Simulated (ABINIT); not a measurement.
## LuN: single point with PBE

Crystal: LuN.

```
CELL_PARAMETERS angstrom
0.00000 2.38300 2.38300
2.38300 0.00000 2.38300
2.38300 2.38300 0.00000
ATOMIC_POSITIONS crystal
Lu 0.00000 0.00000 0.00000
N 0.50000 0.50000 0.50000
```

```json
{
  "Program": "ABINIT 10.8.3 (patched build)",
  "Task": "single point",
  "Functional": "PBE",
  "Potentials or basis": "JTH PAW PBE v2.0",
  "Cutoff": "599 eV",
  "k mesh": "8 × 8 × 8",
  "Occupations": "fermi-dirac, width 0.05 eV",
  "Spin": "no spin polarisation"
}
```

The band gap on the k mesh is none (metal or under the smearing width). The valence electrons inside the program's atomic spheres are Lu 22.85; N 2.54.

Levels at points of the mesh, in eV from the Fermi level:
```csv
k point,band 12,band 13,band 14,band 15,band 16,band 17,band 18,band 19
"(0.00, 0.00, 0.00)",-3.26,0.14,0.14,0.14,3.14,3.14,3.14,3.25
"(0.50, 0.00, 0.00)",-3.26,-3.26,-2.83,-2.83,5.87,6.70,6.82,6.82
"(0.50, 0.50, 0.00)",-3.30,-2.63,-0.65,-0.65,-0.14,7.39,7.45,8.67
```

Run time: 67 s on 1 thread of Arm Neoverse V1, with other jobs on the host, peak memory 0.14 GiB.

 The run has no spin-orbit coupling, so splittings on Lu are missing.
